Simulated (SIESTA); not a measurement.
MnAu:

```
Au Mn
1.0
     3.20776    0.00000    0.00000
     0.00000    3.20776    0.00000
     0.00000    0.00000    3.20776
Au Mn
1 1
Direct
  0.00000 0.00000 0.00000
  0.50000 0.50000 0.50000
```

The cell comes from a database or a generator and needn't be the stable form of this composition.

| Quantity | Value |
| --- | --- |
| Program | SIESTA 5.4.2 |
| Task | single point |
| Functional | PBEsol |
| Potentials or basis | PseudoDojo 0.4 standard (PBEsol files) |
| Basis | DZP (energy shift 0.003 Ry; two zetas on semicore shells) |
| Grid cutoff | 800 Ry |
| Energy shift | 0.003 Ry |
| k mesh | 8 × 8 × 8 |
| Occupations | fermi-dirac, width 0.05 eV |
| Spin | collinear spin, ferromagnetic start |
| Starting moments | [0.0, 4.0] μB |

On this cell: pressure -4.9 GPa; largest force zero by symmetry; net moment 4.09 μB per cell; site moments Au -0.20; Mn +4.29 μB; band gap on the k mesh none (metal or under the smearing width).

The same run follows on a disturbed copy (atoms moved at random, drawn with an rms of 0.05 Å):

```
CELL_PARAMETERS angstrom
3.20776 0.00000 0.00000
0.00000 3.20776 0.00000
0.00000 0.00000 3.20776
ATOMIC_POSITIONS crystal
Au 0.99936 0.99638 0.97845
Mn 0.50045 0.51444 0.49863
```

Problem. What changes?

Solution. The energy (extrapolated to zero smearing) moves by +8.4 meV/atom; pressure -4.6 GPa; largest force 0.392 eV/Å; net moment 4.09 μB per cell; site moments Au -0.20; Mn +4.29 μB; band gap on the k mesh none (metal or under the smearing width).

Forces in eV/Å, atoms in the order of the input:
```
Au   0.017  0.260  0.292
Mn  -0.017 -0.261 -0.292
```

Stress tensor (GPa, compression positive):
```
-4.45  0.01  0.02
 0.01 -4.65  0.31
 0.02  0.31 -4.70
```

Caveats: short orbitals over semicore shells can move pressures by several GPa; the basis of atomic orbitals isn't converged, which shifts pressures, moduli and gaps.

Of two timed runs behind this (PBEsol single point; inputs of 2 atoms), the shorter took 75 s of wall time and the longer 81 s, on one thread of Arm Neoverse V2. Launch command: `siesta MnAu.fdf > MnAu.out 2>&1`. The hosts were shared with other jobs, which can slow a run.
